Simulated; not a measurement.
# LuPd3 (database structure): how the settings move a single-point run

Question: which choices in the input matter for LuPd3 (database structure)?

Program: an electronic-structure code. Level of theory: reference: DFT r2SCAN, plane waves, PAW, scalar-relativistic, no spin polarisation. These are calculated values, not measurements.

## 1. The system as given

It takes space group Pm-3m (No. 221, cubic). The conventional cell has a = 4.068 Å, b = 4.068 Å, c = 4.068 Å, α = 90.00°, β = 90.00°, γ = 90.00°. Around Lu (site symmetry m-3m) lie 12 Pd at 2.88 Å. Pd (site symmetry 4/mmm) has 4 Lu at 2.88 Å and 8 Pd at 2.88 Å as nearest neighbours.

Coordinates:

```
Lu Pd
1.0
     4.06823    0.00000    0.00000
     0.00000    4.06823    0.00000
     0.00000    0.00000    4.06823
Lu Pd
1 3
Direct
  0.00000 0.00000 0.00000
  0.00000 0.50000 0.50000
  0.50000 0.00000 0.50000
  0.50000 0.50000 0.00000
```

## 2. Reference

Contents of input.yaml:

```yaml
crystal:
  lattice:
    - [4.068234, 0.0, 0.0]
    - [0.0, 4.068234, 0.0]
    - [0.0, 0.0, 4.068234]
  atoms:
    - { symbol: Lu, position: [0.0, 0.0, 0.0] }
    - { symbol: Pd, position: [0.0, 0.5, 0.5] }
    - { symbol: Pd, position: [0.5, 0.0, 0.5] }
    - { symbol: Pd, position: [0.5, 0.5, 0.0] }
  symmetry: { tolerance: 0.0003 }
kpoints:
  mp_grid: { grid: [5, 5, 5], shift: [0, 0, 0] }
magnetization:
  spin_polarized: false
scf:
  occupations: { method: fermi_dirac, width: 0.0196 }
hamiltonian:
  pseudopotentials: { kind: paw }
  xc: r2scan
basis:
  ecutwfc: 500
output:
  forces: true
  stress: true
  eigenvalues: true
```

Command:

```console
$ dft run input.yaml --threads 1 --pin off --max-ram 2560MiB --backend cpu --events-out ev --progress --plain --runs-dir out
```

Log (excerpt; [...] marks lines left out):

```text
Warning: RAYON_NUM_THREADS=1 ignored (pool sized by the plan → 1); use --threads N
[...]
Pseudopotentials: kind: paw
Pseudopotential: Lu, paw, valence charge 25, recommended cutoff 500 eV (meta_gga), Lu.paw
Pseudopotential: Pd, paw, valence charge 18, recommended cutoff 500 eV (meta_gga), Pd.paw
Functional definition: r2SCAN
[...]
Crystal: 4 atoms, lattice volume = 67.331 Å³
Basis set: ecut = 500 eV, 1743 PW (Γ), exchange–correlation on 120×120×120 points (64 copies of the dense FFT grid, shifted against one another)
Bands: 48, of which v1, the nominal top of the filled ones, is band 40 counted from 1 (39 counted from 0)
Symmetry: 48 space group operations
Space group: Pm-3m (ITA 221), of the structure as read, at distance tolerance 1.2e-3 Å
k-points: 10 of 125
[...]
SCF iter   1: F=—  HF=-35704.612816 eV  |F-HF|=—  |Δ(HF+E_count)|=         —  Δρ=1.86e-2  dr2=2.47e-1  dr2_τ=4.58e-2  ethr=1.77e-3  ⟨swp⟩=6.3  Hψ=2119  notcnv=0
[...]
SCF iter  10: F=-35704.635133 eV  HF=-35704.635133 eV  |F-HF|=2.95e-9  |Δ(HF+E_count)|=   1.94e-8  Δρ=1.91e-6  dr2=2.08e-9  dr2_τ=2.65e-10  ethr=1.27e-10  ⟨swp⟩=5.7  Hψ=1853  notcnv=0
[...]
SCF converged after 10 iterations
Free energy (F): -35704.635133 eV
[...]
E sigma→0 (E₀):  -35704.632196 eV
Entropy (-TS):   -0.005874 eV (-1.468 meV/atom)
Fermi energy:    18.592211 eV
[...]
--- Forces (eV/Å), atoms counted from 1 ---
  atom   1  Lu    -0.00000000     0.00000000     0.00000000
  atom   2  Pd     0.00000000     0.00000000    -0.00000000
  atom   3  Pd     0.00000000    -0.00000000    -0.00000000
  atom   4  Pd     0.00000000     0.00000000     0.00000000
[...]
--- Stress (GPa, compression-positive) ---
       -2.429507       0.000000       0.000000
       -0.000000      -2.429507       0.000000
       -0.000000       0.000000      -2.429507
  P = ⅓ Tr σ = -2.4295 GPa (-24.295 kbar)
--- Band table (eV; the first three rows and the last of 10) ---
[...]
```

Wall time 3.2 s (1 thread of Intel Xeon 6975P-C (Granite Rapids), shared host); peak memory 0.48 GiB.

## 3. Changed: symmetry.detect false, mp_grid.shift [0.5, 0.5, 0.5], xc rpbe, tolerance left out

input.yaml, as its differences from that of step 2:

```diff
@@ -10,5 +10,5 @@
     - { symbol: Pd, position: [0.5, 0.5, 0.0] }
-  symmetry: { tolerance: 0.0003 }
+  symmetry: { detect: false }
 kpoints:
-  mp_grid: { grid: [5, 5, 5], shift: [0, 0, 0] }
+  mp_grid: { grid: [5, 5, 5], shift: [0.5, 0.5, 0.5] }
 magnetization:
@@ -19,3 +19,3 @@
   pseudopotentials: { kind: paw }
-  xc: r2scan
+  xc: rpbe
 basis:
@@ -26 +26,5 @@
   eigenvalues: true
+  write_density: true
+  write_potential: true
+  elf: true
+  volumetric_format: npy
```

Command:

```console
$ dft run input.yaml --threads 1 --pin off --max-ram 2560MiB --backend cpu --events-out ev --progress --plain --runs-dir out
```

Log (excerpt; [...] marks lines left out):

```text
Warning: RAYON_NUM_THREADS=1 ignored (pool sized by the plan → 1); use --threads N
[...]
[... 1 set-up line as earlier in the session ...]
Pseudopotential: Lu, paw, valence charge 25, recommended cutoff 420 eV (normal), Lu.paw
Pseudopotential: Pd, paw, valence charge 18, recommended cutoff 420 eV (normal), Pd.paw
Functional definition: RPBE
[...]
Crystal: 4 atoms, lattice volume = 67.331 Å³
Basis set: ecut = 500 eV, 1743 PW (Γ), exchange–correlation on 60×60×60 points (8 copies of the dense FFT grid, shifted against one another)
Bands: 48, of which v1, the nominal top of the filled ones, is band 40 counted from 1 (39 counted from 0)
Symmetry: 1 space group operations
k-points: 63 of 125 (time reversal used)
[...]
SCF iter   1: F=—  HF=-35689.830347 eV  |F-HF|=—  |Δ(HF+E_count)|=         —  Δρ=1.11e-2  dr2=8.55e-2  ethr=1.77e-3  ⟨swp⟩=6.3  Hψ=13454  notcnv=0
[...]
SCF iter   8: F=-35689.808635 eV  HF=-35689.808635 eV  |F-HF|=1.25e-8  |Δ(HF+E_count)|=   2.18e-8  Δρ=4.74e-6  dr2=1.56e-8  ethr=1.27e-10  ⟨swp⟩=15.9  Hψ=28230  notcnv=0
[...]
SCF converged after 8 iterations
Free energy (F): -35689.808635 eV
[...]
E sigma→0 (E₀):  -35689.806084 eV
Entropy (-TS):   -0.005101 eV (-1.275 meV/atom)
Fermi energy:    19.079479 eV
[...]
--- Forces (eV/Å), atoms counted from 1 ---
  atom   1  Lu    -0.00000019    -0.00000008     0.00000026
  atom   2  Pd    -0.00000003     0.00000006    -0.00000003
  atom   3  Pd     0.00000005    -0.00000005     0.00000002
  atom   4  Pd     0.00000001    -0.00000004    -0.00000006
[...]
--- Stress (GPa, compression-positive) ---
        6.359851      -0.000003       0.000000
       -0.000003       6.359850       0.000002
        0.000000       0.000002       6.359852
  P = ⅓ Tr σ = 6.3599 GPa (63.599 kbar)
--- Band table (eV; the first three rows and the last of 63) ---
[...]
```

Run time: 16 s. Hardware: 1 thread of Intel Xeon 6975P-C (Granite Rapids), shared host; peak memory 0.47 GiB.

Total energies don't compare across a change of functional; the pressure goes from -2.4 to 6.4 GPa. The k-point mesh changed too.

## 4. Changing settings: xc revpbe

input.yaml, as its differences from that of step 2:

```diff
@@ -19,3 +19,3 @@
   pseudopotentials: { kind: paw }
-  xc: r2scan
+  xc: revpbe
 basis:
@@ -26 +26,5 @@
   eigenvalues: true
+  write_density: true
+  write_potential: true
+  elf: true
+  volumetric_format: npy
```

Command:

```console
$ dft run input.yaml --threads 1 --pin off --max-ram 2560MiB --backend cpu --events-out ev --progress --plain --runs-dir out
```

Log (excerpt; [...] marks lines left out):

```text
Warning: RAYON_NUM_THREADS=1 ignored (pool sized by the plan → 1); use --threads N
[...]
[... 3 set-up lines as earlier in the session ...]
Functional definition: revPBE
[...]
Crystal: 4 atoms, lattice volume = 67.331 Å³
Basis set: ecut = 500 eV, 1743 PW (Γ), exchange–correlation on 60×60×60 points (8 copies of the dense FFT grid, shifted against one another)
Bands: 48, of which v1, the nominal top of the filled ones, is band 40 counted from 1 (39 counted from 0)
[... 2 set-up lines as earlier in the session ...]
k-points: 10 of 125
[...]
SCF iter   1: F=—  HF=-35679.675199 eV  |F-HF|=—  |Δ(HF+E_count)|=         —  Δρ=4.53e-3  dr2=9.49e-3  ethr=1.77e-3  ⟨swp⟩=6.3  Hψ=2138  notcnv=0
[...]
SCF iter   8: F=-35679.669919 eV  HF=-35679.669919 eV  |F-HF|=1.55e-8  |Δ(HF+E_count)|=   1.85e-9  Δρ=2.19e-6  dr2=4.17e-9  ethr=4.81e-11  ⟨swp⟩=9.7  Hψ=3454  notcnv=0
[...]
SCF converged after 8 iterations
Free energy (F): -35679.669919 eV
[...]
E sigma→0 (E₀):  -35679.666974 eV
Entropy (-TS):   -0.005891 eV (-1.473 meV/atom)
Fermi energy:    18.753886 eV
[...]
--- Forces (eV/Å), atoms counted from 1 ---
  atom   1  Lu    -0.00000000     0.00000000     0.00000000
  atom   2  Pd     0.00000000    -0.00000000     0.00000000
  atom   3  Pd     0.00000000    -0.00000000     0.00000000
  atom   4  Pd     0.00000000    -0.00000000    -0.00000000
[...]
--- Stress (GPa, compression-positive) ---
        4.639687       0.000000       0.000000
        0.000000       4.639687       0.000000
       -0.000000       0.000000       4.639687
  P = ⅓ Tr σ = 4.6397 GPa (46.397 kbar)
--- Band table (eV; the first three rows and the last of 10) ---
[...]
```

Wall time 2.2 s (1 thread of Intel Xeon 6975P-C (Granite Rapids), shared host); peak memory 0.39 GiB.

Total energies don't compare across a change of functional; the pressure goes from -2.4 to 4.6 GPa. At this fixed cell a higher pressure means that this functional prefers a larger volume than the reference.

## 5. Variant: spin_polarized left out

input.yaml, as its differences from that of step 2:

```diff
@@ -13,4 +13,2 @@
   mp_grid: { grid: [5, 5, 5], shift: [0, 0, 0] }
-magnetization:
-  spin_polarized: false
 scf:
```

Command:

```console
$ dft run input.yaml --threads 1 --pin off --max-ram 2560MiB --backend cpu --events-out ev --progress --plain --runs-dir out
```

Log (excerpt; [...] marks lines left out):

```text
Warning: RAYON_NUM_THREADS=1 ignored (pool sized by the plan → 1); use --threads N
[...]
[... 4 set-up lines as earlier in the session ...]
[...]
Crystal: 4 atoms, lattice volume = 67.331 Å³
Basis set: ecut = 500 eV, 1743 PW (Γ), exchange–correlation on 120×120×120 points (64 copies of the dense FFT grid, shifted against one another)
Bands: 48, of which v1, the nominal top of the filled ones, is band 40 counted from 1 (39 counted from 0)
[... 2 set-up lines as earlier in the session ...]
k-points: 10 of 125
[...]
SCF iter   1: F=—  HF=-35704.612816 eV  |F-HF|=—  |Δ(HF+E_count)|=         —  Δρ=1.86e-2  dr2=2.47e-1  dr2_τ=4.58e-2  ethr=1.77e-3  ⟨swp⟩=6.3  Hψ=2119  notcnv=0
[...]
SCF iter  10: F=-35704.635133 eV  HF=-35704.635133 eV  |F-HF|=2.95e-9  |Δ(HF+E_count)|=   1.94e-8  Δρ=1.91e-6  dr2=2.08e-9  dr2_τ=2.65e-10  ethr=1.27e-10  ⟨swp⟩=5.7  Hψ=1853  notcnv=0
[...]
SCF converged after 10 iterations
Free energy (F): -35704.635133 eV
[...]
E sigma→0 (E₀):  -35704.632196 eV
Entropy (-TS):   -0.005874 eV (-1.468 meV/atom)
Fermi energy:    18.592211 eV
[...]
--- Forces (eV/Å), atoms counted from 1 ---
  atom   1  Lu    -0.00000000     0.00000000     0.00000000
  atom   2  Pd     0.00000000     0.00000000    -0.00000000
  atom   3  Pd     0.00000000    -0.00000000    -0.00000000
  atom   4  Pd     0.00000000     0.00000000     0.00000000
[...]
--- Stress (GPa, compression-positive) ---
       -2.429507       0.000000       0.000000
       -0.000000      -2.429507       0.000000
       -0.000000       0.000000      -2.429507
  P = ⅓ Tr σ = -2.4295 GPa (-24.295 kbar)
--- Band table (eV; the first three rows and the last of 10) ---
[...]
```

Run time: 3.1 s. Hardware: 1 thread of Intel Xeon 6975P-C (Granite Rapids), shared host; peak memory 0.48 GiB.

With the changed spin polarisation the energy stays within 0.5 meV/atom: both runs are without spin polarisation.

## 6. Changing settings: mp_grid.grid [6, 6, 6], dr2_threshold 1.0e-11

input.yaml, as its differences from that of step 2:

```diff
@@ -12,3 +12,3 @@
 kpoints:
-  mp_grid: { grid: [5, 5, 5], shift: [0, 0, 0] }
+  mp_grid: { grid: [6, 6, 6], shift: [0, 0, 0] }
 magnetization:
@@ -17,2 +17,3 @@
   occupations: { method: fermi_dirac, width: 0.0196 }
+  convergence: { dr2_threshold: 1.0e-11 }
 hamiltonian:
```

Command:

```console
$ dft run input.yaml --threads 1 --pin off --max-ram 2560MiB --backend cpu --events-out ev --progress --plain --runs-dir out
```

Log (excerpt; [...] marks lines left out):

```text
Warning: RAYON_NUM_THREADS=1 ignored (pool sized by the plan → 1); use --threads N
[...]
[... 4 set-up lines as earlier in the session ...]
[...]
Crystal: 4 atoms, lattice volume = 67.331 Å³
Basis set: ecut = 500 eV, 1743 PW (Γ), exchange–correlation on 120×120×120 points (64 copies of the dense FFT grid, shifted against one another)
Bands: 48, of which v1, the nominal top of the filled ones, is band 40 counted from 1 (39 counted from 0)
[... 2 set-up lines as earlier in the session ...]
k-points: 20 of 216
[...]
SCF iter   1: F=—  HF=-35704.594243 eV  |F-HF|=—  |Δ(HF+E_count)|=         —  Δρ=2.01e-2  dr2=2.81e-1  dr2_τ=4.68e-2  ethr=1.77e-3  ⟨swp⟩=6.3  Hψ=4193  notcnv=0
[...]
SCF iter  13: F=-35704.591326 eV  HF=-35704.591326 eV  |F-HF|=1.46e-11  |Δ(HF+E_count)|=  2.18e-11  Δρ=5.49e-8  dr2=1.61e-12  dr2_τ=2.12e-13  ethr=1.00e-12  ⟨swp⟩=12.1  Hψ=5905  notcnv=0
[...]
SCF converged after 13 iterations
Free energy (F): -35704.591326 eV
[...]
E sigma→0 (E₀):  -35704.589318 eV
Entropy (-TS):   -0.004017 eV (-1.004 meV/atom)
Fermi energy:    18.753211 eV
[...]
--- Forces (eV/Å), atoms counted from 1 ---
  atom   1  Lu     0.00000000    -0.00000000    -0.00000000
  atom   2  Pd     0.00000000     0.00000000    -0.00000000
  atom   3  Pd     0.00000000    -0.00000000     0.00000000
  atom   4  Pd     0.00000000     0.00000000     0.00000000
[...]
--- Stress (GPa, compression-positive) ---
       -1.904099       0.000000       0.000000
        0.000000      -1.904099       0.000000
        0.000000       0.000000      -1.904099
  P = ⅓ Tr σ = -1.9041 GPa (-19.041 kbar)
--- Band table (eV; the first three rows and the last of 20) ---
[...]
```

Wall time 5.9 s (1 thread of Intel Xeon 6975P-C (Granite Rapids), shared host); peak memory 0.52 GiB.

Changing the k-point mesh and convergence setting moves the energy by +11.0 meV/atom, and the pressure goes from -2.4 to -1.9 GPa. The energy is not variational in the mesh, so the sign tells nothing. Of the settings changed, the mesh is the one that moves energies this far. Cost: 13 SCF cycles against 10, 5.9 s against 3.2 s.

## 7. Side by side

| run | ending | energy change | pressure (GPa) | gap (eV) | force (eV/Å) | cycles | time |
| --- | --- | --- | --- | --- | --- | --- | --- |
| reference | converged | 0 | -2.4 | 0.00 | 0.00 | 10 | 3.2 s |
| 1: symmetry.detect false, mp_grid.shift [0.5, 0.5, 0.5], xc rpbe, tolerance left out | converged | not comparable | 6.4 | 0.00 | 0.00 | 8 | 16 s |
| 2: xc revpbe | converged | not comparable | 4.6 | 0.00 | 0.00 | 8 | 2.2 s |
| 3: spin_polarized left out | converged | 0.0 meV/atom | -2.4 | 0.00 | 0.00 | 10 | 3.1 s |
| 4: mp_grid.grid [6, 6, 6], dr2_threshold 1.0e-11 | converged | +11.0 meV/atom | -1.9 | 0.00 | 0.00 | 13 | 5.9 s |

Times don't compare one to one where runs were asked for different outputs or read a saved state (see the inputs); cycles may leave out searches for a lower state.

Residual by cycle in the longest SCF loop of each run; runs are numbered as in the table. The quantity is the density residual dr2, in eV.

```csv
cycle,reference,run 1,run 2,run 3,run 4
1,0.247,0.0855,0.00949,0.247,0.281
2,0.0264,0.0154,0.00182,0.0264,0.0243
3,0.00709,4.9e-4,1.1e-4,0.00709,0.0103
4,0.00514,9.9e-5,2.6e-5,0.00514,0.00666
5,3.6e-4,3.4e-5,4.3e-6,3.6e-4,1.5e-4
6,3.3e-5,4.4e-6,4.9e-7,3.3e-5,4.0e-5
8,4.2e-7,1.6e-8,4.2e-9,4.2e-7,8.9e-8
9,1.1e-7,-,-,1.1e-7,8.2e-8
10,2.1e-9,-,-,2.1e-9,2.2e-9
11,-,-,-,-,4.0e-10
12,-,-,-,-,3.1e-11
13,-,-,-,-,1.6e-12
```

Of the converged runs whose energies compare with the reference's, «mp_grid.grid [6, 6, 6], dr2_threshold 1.0e-11» moves the energy most (+11.0 meV/atom) and «spin_polarized left out» least (0.0 meV/atom).

Caveats on the reference run: it is run without spin, though an odd electron count or open d shells could carry moments; its mesh is coarse for a cell with so small a gap or none.
